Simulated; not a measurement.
Crystal: CrIr3.

```xyz
4
Lattice="3.8141 0.0000 0.0000 0.0000 3.8141 0.0000 0.0000 0.0000 3.8141" Properties=species:S:1:pos:R:3 pbc="T T T"
Ir    1.9071    0.0000    1.9071
Ir    1.9071    1.9071    0.0000
Ir    0.0000    1.9071    1.9071
Cr    0.0000    0.0000    0.0000
```

The cell comes from a database or a generator and needn't be the stable form of this composition.

Base run:

| Quantity | Value |
| --- | --- |
| Program | unnamed code |
| Functional | PBEsol |
| Potentials or basis | all-electron LAPW, scalar-relativistic |
| Cutoff | 266 eV |
| Density cutoff | 1065 eV |
| Basis error allowed | 0.002 eV/atom |
| k mesh | 7 × 7 × 7 |
| Occupations | fermi-dirac, width 0.05 eV |
| Spin | collinear spin, ferromagnetic start |
| Starting moments | [0.6, 0.6, 0.6, 3.0] μB |

Its results: pressure -9.5 GPa; net moment 1.09 μB per cell; site moments Ir -0.21; Cr +1.70 μB.

Problem. The run is repeated on the same cell with these changes: functional from PBEsol to LDA. What comes out?

Solution. Pressure -15.9 GPa; net moment 1.07 μB per cell; site moments Ir -0.16; Cr +1.54 μB.

LDA binds more tightly than PBEsol, so the same cell stands under less pressure.

Not every run made on this cell is shown here.

Wall-clock times with 4 atoms in the input: LDA band structure, 58 s; PBEsol band structure, 62 s. They ran on 4 threads of AMD EPYC (Zen 3). Launch command: `dft run input.yaml --threads 4 --pin off --max-ram 12288MiB --backend cpu --events-out ev --progress --plain --runs-dir out`. This isn't a like-for-like benchmark. The hosts were shared, and the program was a development build.
